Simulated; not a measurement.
# InRh (Pm-3m): a series of runs

The runs below take InRh through band structure, with BLYP, r2SCAN.

Program: an electronic-structure code. These are calculated values, not measurements. Logs are shortened: lines on timing, memory, paths and dates and some standing lists are left out, and cuts for length are marked.

## Step 1: The crystal as given

Symmetry: Pm-3m, No. 221, cubic system. Conventional cell: a = 3.196 Å, b = 3.196 Å, c = 3.196 Å, α = 90.00°, β = 90.00°, γ = 90.00°. In (site symmetry m-3m) has 8 Rh at 2.77 Å as nearest neighbours. Rh (site symmetry m-3m) has 8 In at 2.77 Å as nearest neighbours.

## Step 2: Band structure, BLYP

Contents of input.yaml:

```yaml
crystal:
  lattice:
    - [3.196, 0.0, 0.0]
    - [0.0, 3.196, 0.0]
    - [0.0, 0.0, 3.196]
  atoms:
    - { symbol: In, position: [0.5, 0.5, 0.5] }
    - { symbol: Rh, position: [0.0, 0.0, 0.0] }
hamiltonian:
  xc: blyp
  pseudopotentials: { kind: paw }
kpoints:
  mp_grid: { grid: [8, 8, 8] }
  band_path:
    path:
      - [[0.0, 0.0, 0.0], [0.0, 0.5, 0.0], [0.5, 0.5, 0.0], [0.0, 0.0, 0.0], [0.5, 0.5, 0.5], [0.0, 0.5, 0.0]]
      - [[0.5, 0.5, 0.0], [0.5, 0.5, 0.5]]
    npoints: 14
scf:
  occupations: { method: fermi_dirac, width: 0.05 }
  n_extra_bands: 6
output:
  forces: true
  stress: true
  eigenvalues: true
  fatbands: false
  write_density: true
  write_potential: true
  elf: true
  volumetric_format: npy
```

Potentials or basis: built-in PAW.

The run is started by

```console
> dft run input.yaml --threads 2 --pin off --max-ram 5632MiB --backend cpu --events-out ev --progress --plain --runs-dir out
```

The log of the run:

```text
Warning: RAYON_NUM_THREADS=2 ignored (pool sized by the plan → 2); use --threads N
scf.n_extra_bands = 6 over 15 filled bands (N_el = 30.0): the run solves 21 bands
Engine: dft, x86_64-unknown-linux-gnu
Pseudopotentials: kind: paw
Pseudopotential: In, paw, valence charge 13, recommended cutoff 420 eV (normal), In.paw
Pseudopotential: Rh, paw, valence charge 17, recommended cutoff 420 eV (normal), Rh.paw
Functional definition: BLYP
  parameter beta = 0.0042
  parameter a = 0.04918
  parameter b = 0.132
  parameter c = 0.2533
  parameter d = 0.349
  exchange = b88_x(beta = beta)
  correlation = lyp_c(a = a, b = b, c = c, d = d)
Crystal: 2 atoms, lattice volume = 32.645 Å³
Basis set: ecut = 420 eV, 619 PW (Γ), exchange–correlation on 48×48×48 points (8 copies of the dense FFT grid, shifted against one another)
Bands: 21, of which v1, the nominal top of the filled ones, is band 15 counted from 1 (14 counted from 0)
Symmetry: 48 space group operations
Space group: Pm-3m (ITA 221), of the structure as read, at distance tolerance 3.2e-5 Å
k-points: 35 of 512
Non-local potential: In, projectors of the file, l = 0: 2, l = 1: 2, l = 2: 2, l = 3: 2
Non-local potential: Rh, projectors of the file, l = 0: 3, l = 1: 2, l = 2: 2, l = 3: 1
PAW form: soft (Blöchl's): semilocal exchange-correlation on the pseudo side does not see the compensation charge
PAW frozen core: In, regenerated for the run's functional, and the local potential with it (the file was generated under x = pbe(κ = 0.804, μ = 0.2195149727645171), c = pbe(β = 0.06672455060314922))
PAW frozen core: Rh, regenerated for the run's functional, and the local potential with it (the file was generated under x = pbe(κ = 0.804, μ = 0.2195149727645171), c = pbe(β = 0.06672455060314922))
PAW one-centre angular grid: In, 590 points (default); XC on 64 Gauss nodes
PAW one-centre angular grid: Rh, 590 points (default); XC on 64 Gauss nodes
Initial density: superposition of atomic densities (neutral atoms: chi_scale 0, normalization atom), corrected by the library's trained network
Initial wavefunctions: pseudopotential atomic-orbital guess
Functional: x = b88, c = lyp
SCF iter   1: F=—  HF=-12031.367677 eV  |F-HF|=—  |Δ(HF+E_count)|=         —  Δρ=1.24e-2  dr2=5.88e-2  ethr=1.77e-3  ⟨swp⟩=5.9  Hψ=3333  notcnv=0
preconditioner: auto → none  [metal: Δε(μ)=0.012 eV  Ē_g=15.973 eV  σ=0.050 eV  W_gap=0.06  n_scr=6 (ndim 8)  ℏωp=30.5 eV  f_vac=0.000  D(μ)=1.44/eV (n_scr^D=18)  sad-step TF]
SCF iter   2: F=—  HF=-12031.363217 eV  |F-HF|=—  |Δ(HF+E_count)|=   4.46e-3  Δρ=7.76e-3  dr2=2.53e-2  ethr=1.96e-4  ⟨swp⟩=1.6  Hψ=1046  notcnv=0  defer=18
SCF iter   3: F=—  HF=-12031.359663 eV  |F-HF|=—  |Δ(HF+E_count)|=   3.55e-3  Δρ=6.40e-4  dr2=1.46e-4  ethr=8.42e-5  ⟨swp⟩=2.0  Hψ=982  notcnv=0  defer=18
SCF iter   4: F=—  HF=-12031.359699 eV  |F-HF|=—  |Δ(HF+E_count)|=   3.56e-5  Δρ=3.30e-4  dr2=2.74e-5  ethr=4.86e-7  ⟨swp⟩=2.0  Hψ=1047  notcnv=0  defer=18
SCF iter   5: F=—  HF=-12031.359686 eV  |F-HF|=—  |Δ(HF+E_count)|=   1.35e-5  Δρ=5.13e-5  dr2=3.91e-7  ethr=9.14e-8  ⟨swp⟩=2.0  Hψ=908  notcnv=0  defer=18
SCF iter   6: F=-12031.359686 eV  HF=-12031.359686 eV  |F-HF|=7.77e-9  |Δ(HF+E_count)|=   5.02e-7  Δρ=7.95e-6  dr2=1.70e-8  ethr=3.33e-10  ⟨swp⟩=11.9  Hψ=4858  notcnv=0
SCF 1 converged in 6 iterations: F = -12031.359686 eV  dr2 = 1.70e-8
NSCF: frozen V_eff on 86 k-points
SCF converged after 6 iterations
Free energy (F): -12031.359686 eV
Harris-Foulkes:  -12031.359686 eV  (|F-HF|=7.77e-9)
Internal energy: -12031.348884 eV  (E = F + TS)
E sigma→0 (E₀):  -12031.354285 eV
Entropy (-TS):   -0.010802 eV (-5.401 meV/atom)
Fermi energy:    18.753082 eV
--- Per-component energies (eV) ---
  E_band       = -58.682603
  E_kinetic    = 825.555325
  E_local      = -2622.446628  (includes V_loc(G=0)·N_el)
  E_nonlocal   = 723.748977
  E_hartree    = 982.017130
  E_xc         = -433.439601
  E_vxc        = -373.635484  (∫ρ·V_xc dr)
  E_paw        = -7780.757701  (= ΣΔE_a)
  E_vpaw       = -575.933993  (= ΣTr[D̂ρ^β])
  E_aug_tail   = 0.000838  (compensation charges beyond the density's cutoff)
  E_ewald      = -3725.926164
  E_core_change = -0.101060  (= ΣΔE_core)
  E_smearing   = -0.010802  (= −TS)
  E_closure    = 0.000000  (closes the sum)
  Σ components = -12031.359686   (vs F -12031.359686, Δ=0.00e0)
--- Forces (eV/Å), atoms counted from 1 ---
  atom   1  In    -0.00000000     0.00000000    -0.00000000
  atom   2  Rh    -0.00000000     0.00000000    -0.00000000
  max |Σ_I F_I| component: 1.10e-29 eV/Å
--- Stress (GPa, compression-positive) ---
       15.018686       0.000000       0.000000
        0.000000      15.018686       0.000000
        0.000000       0.000000      15.018686
  P = ⅓ Tr σ = 15.0187 GPa (150.187 kbar)
--- Band table (eV; the first three rows and the last of 35) ---
  k-point 0: bands = ["-59.3863", "-27.3119", "-27.3119", "-27.3119", "3.5491", "3.5491", "4.0390", "4.0390", "4.0390", "8.3364", "15.3851", "15.3851", "17.4839", "17.4839", "17.4839", "23.3548", "23.3548", "23.3548", "29.4728", "30.7792", "30.7792"]
  k-point 1: bands = ["-59.3858", "-27.3219", "-27.3113", "-27.3113", "3.5601", "3.6113", "4.0217", "4.0217", "4.0452", "8.6038", "15.3837", "15.4165", "17.2175", "17.2175", "17.4671", "21.9698", "23.9483", "23.9483", "29.9291", "30.5163", "32.1148"]
  k-point 2: bands = ["-59.3844", "-27.3459", "-27.3097", "-27.3097", "3.5869", "3.7609", "3.9804", "3.9804", "4.0600", "9.3975", "15.2412", "15.3801", "16.6889", "16.6889", "17.4263", "19.9086", "25.4573", "25.4573", "29.9255", "29.9553", "34.5155"]
  k-point 34: bands = ["-59.3753", "-27.3663", "-27.3663", "-27.3663", "3.7330", "3.7330", "3.7330", "4.2979", "4.2979", "13.9994", "13.9994", "13.9994", "18.2591", "18.2591", "18.7608", "23.2451", "23.2451", "23.2451", "24.4718", "24.4718", "24.4718"]
```

Run time: 3.8 s. Hardware: 2 threads of Intel Xeon at 2.50GHz (Skylake/Cascade Lake), shared host; peak memory 0.36 GiB.

Results:

```yaml
Free_energy: -12031.3597 eV
Pressure: 15.0 GPa
Band_gap_on_the_k_mesh: none (metal or under the smearing width)
```

Levels at the corners of the path, in eV from the Fermi level:
| point | band 11 | band 12 | band 13 | band 14 | band 15 | band 16 | band 17 | band 18 | band 19 | band 20 |
| --- | --- | --- | --- | --- | --- | --- | --- | --- | --- | --- |
| Γ | -3.37 | -3.37 | -1.27 | -1.27 | -1.27 | 4.60 | 4.60 | 4.60 | 10.72 | 12.03 |
| X | -6.07 | -3.38 | -2.65 | -2.65 | -1.38 | 0.02 | 10.43 | 10.68 | 10.68 | 11.70 |
| M | -2.98 | -2.19 | -2.19 | -1.82 | -1.82 | -0.55 | 2.79 | 3.64 | 9.83 | 11.76 |
| Γ | -3.37 | -3.37 | -1.27 | -1.27 | -1.27 | 4.60 | 4.60 | 4.60 | 10.72 | 12.03 |
| R | -4.75 | -4.75 | -0.49 | -0.49 | 0.01 | 4.49 | 4.49 | 4.49 | 5.72 | 5.72 |
| X | -6.07 | -3.38 | -2.65 | -2.65 | -1.38 | 0.02 | 10.43 | 10.68 | 10.68 | 11.70 |
| M | -2.98 | -2.19 | -2.19 | -1.82 | -1.82 | -0.55 | 2.79 | 3.64 | 9.83 | 11.76 |
| R | -4.75 | -4.75 | -0.49 | -0.49 | 0.01 | 4.49 | 4.49 | 4.49 | 5.72 | 5.72 |

Caveat: so large a pressure means that the cell lies far from this level's equilibrium, or that cutoff or potentials fall short; spin-orbit coupling is left out, which moves the levels of the heavy elements; the PAW data sets come from PBE, with cores solved anew for the run's functional, which leaves a small shift of forces and pressure.

## Step 3: Band structure, r2SCAN

Edit input.yaml of step 2 so:

```diff
@@ -9,3 +9,3 @@
 hamiltonian:
-  xc: blyp
+  xc: r2scan
   pseudopotentials: { kind: paw }
@@ -25,6 +25,2 @@
   eigenvalues: true
-  fatbands: false
-  write_density: true
-  write_potential: true
-  elf: true
-  volumetric_format: npy
+  fatbands: true
```

Potentials or basis: built-in PAW.

The run is started by

```console
> dft run input.yaml --threads 2 --pin off --max-ram 5632MiB --backend cpu --events-out ev --progress --plain --runs-dir out
```

It took 6.9 s on 2 threads of Intel Xeon at 2.50GHz (Skylake/Cascade Lake), shared host; peak memory 0.4 GiB.

Results (log left out):

* Free energy: -12028.1360 eV
* Pressure: 1.3 GPa
* Band gap on the k mesh: none (metal or under the smearing width)

Levels at the corners of the path, in eV from the Fermi level:
| point | band 12 | band 13 | band 14 | band 15 | band 16 | band 17 | band 18 | band 19 |
| --- | --- | --- | --- | --- | --- | --- | --- | --- |
| Γ | -3.59 | -1.38 | -1.38 | -1.38 | 4.89 | 4.89 | 4.89 | 11.74 |
| X | -3.59 | -2.81 | -2.81 | -1.49 | 0.04 | 10.41 | 11.37 | 11.37 |
| M | -2.47 | -2.47 | -1.98 | -1.98 | -0.57 | 3.12 | 3.82 | 10.65 |
| Γ | -3.59 | -1.38 | -1.38 | -1.38 | 4.89 | 4.89 | 4.89 | 11.74 |
| R | -5.06 | -0.51 | -0.51 | 0.64 | 4.40 | 4.40 | 4.40 | 5.89 |
| X | -3.59 | -2.81 | -2.81 | -1.49 | 0.04 | 10.41 | 11.37 | 11.37 |
| M | -2.47 | -2.47 | -1.98 | -1.98 | -0.57 | 3.12 | 3.82 | 10.65 |
| R | -5.06 | -0.51 | -0.51 | 0.64 | 4.40 | 4.40 | 4.40 | 5.89 |

Caveat: spin-orbit coupling is left out, which moves the levels of the heavy elements; the PAW data sets come from PBE, with cores solved anew for the run's functional, which leaves a small shift of forces and pressure.
